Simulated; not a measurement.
HfTe₂: what symmetry allows forces and stress to be

```
Hf Te
1.0
     3.99240    0.00000    0.00000
    -1.99620    3.45752    0.00000
     0.00000    0.00000    7.03236
Hf Te
1 2
Direct
  0.05636 0.00000 0.00000
  0.33333 0.66667 0.24730
  0.66667 0.33333 0.75270
```

Level of theory: DFT PBE, scalar-relativistic, plane waves, PAW.

Cutoff 420 eV; k points 12×12×6 on the computed 3-atom cell (Γ-centred); Gaussian smearing, width 0.10 eV; no spin polarisation.

This distorted cell has space group C2, with 2 operations.

Problem. Without a calculation: in which directions can each atom feel a force?

Solution. A force must be left unchanged by every operation that keeps its atom in place, so it lies in the space that those operations leave fixed. Atoms that the group maps onto each other feel forces of one size.
```
atom site symmetry operations at the site equivalent to atom allowed force (Cartesian)
 Hf1              2                       2                   1   along (1.00, 0.00, 0.00)
 Te2              1                       1                   2              any direction
 Te3              1                       1                   2              any direction
```

That leaves 4 independent force components of 9, tied by 1 condition that the forces sum to zero, so 3 remain. A relaxation in this cell that keeps the symmetry moves the atoms in these directions alone.

Problem. And the stress tensor?

Solution. It must be invariant under the point group, which leaves 4 independent components: xz, xy vanish.

Problem. Do the computed values obey this?

Solution. Yes. Forces (eV/Å):
```
Hf1 -0.897  0.000  0.000
Te2  0.449 -0.169  0.431
Te3  0.449  0.169 -0.431
```

Stress (GPa, compression positive, xx yy zz yz xz xy): 1.39 1.11 2.70 -1.01 0.00 0.00. The program imposes the same operations on density, forces and stress, so this confirms the analysis and is no independent test of the calculation.

Spin–orbit coupling is left out, which can shift energies with elements as heavy as these. The cell holds layers, and where no dispersion correction was added their binding is poorly described.

The PBE single point behind this (3 atoms in its input) needed 79 s of wall time on one thread (processor not recorded). The command was `dft run input.yaml --threads 1 --pin off --max-ram 1331MiB --backend cpu --events-out ev --progress --plain --runs-dir out`. The program was a development build.
